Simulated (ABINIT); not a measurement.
Input of an ABINIT 10.8.3 (patched build) run:

Contents of run.abi:

```
pp_dirpath "./"
pseudos "Ta.GGA_PBE-JTH.xml, Al.GGA_PBE-JTH.xml"

acell 3*1.0
rprim
    -3.6294079950     3.6294079950     8.0693195248
     3.6294079950    -3.6294079950     8.0693195248
     3.6294079950     3.6294079950    -8.0693195248
ntypat 2
znucl 73 13
natom 4
typat 1 2 2 2
xred
     0.4961150000     0.4852690000    -0.0053140000
     0.2536160000     0.7472300000     0.5028730000
     0.7448530000     0.2653960000     0.5147850000
    -0.0139300000    -0.0055040000    -0.0092170000
chkprim 0
chksymtnons 0
tolsym 1.0e-6

ecut 517.016339 eV
pawecutdg 38.0

kptopt 1
ngkpt 10 10 10
nshiftk 1
shiftk 0.0 0.0 0.0

ixc 11

nband 15
occopt 3
tsmear 0.05 eV

nstep 100
tolvrs 1.0e-9

iomode 3
prtwf 0
prtden 0
prteig 0
prtebands 0
enunit 1
```

Potentials or basis: JTH PAW PBE v2.0.

Launch:

```sh
$ abinit run.abi > log 2>&1
```

Q: Predict the largest force.

A: 0.757 eV/Å.

Q: What does it give for the pressure?

A: 1.9 GPa.

Q: Predict the band gap on the k mesh.

A: None (metal or under the smearing width).

Forces in eV/Å, atoms in the order of the input:
```
Ta   0.519 -0.397  0.381
Al   0.282 -0.211 -0.323
Al  -0.639  0.174 -0.211
Al  -0.163  0.435  0.153
```

The run has no spin-orbit coupling, so splittings on Ta are missing.

Time and hardware: the PBE single point behind this (4 atoms in its input) took 9.8 min on one thread of Arm Neoverse V1. The host was shared with other jobs.
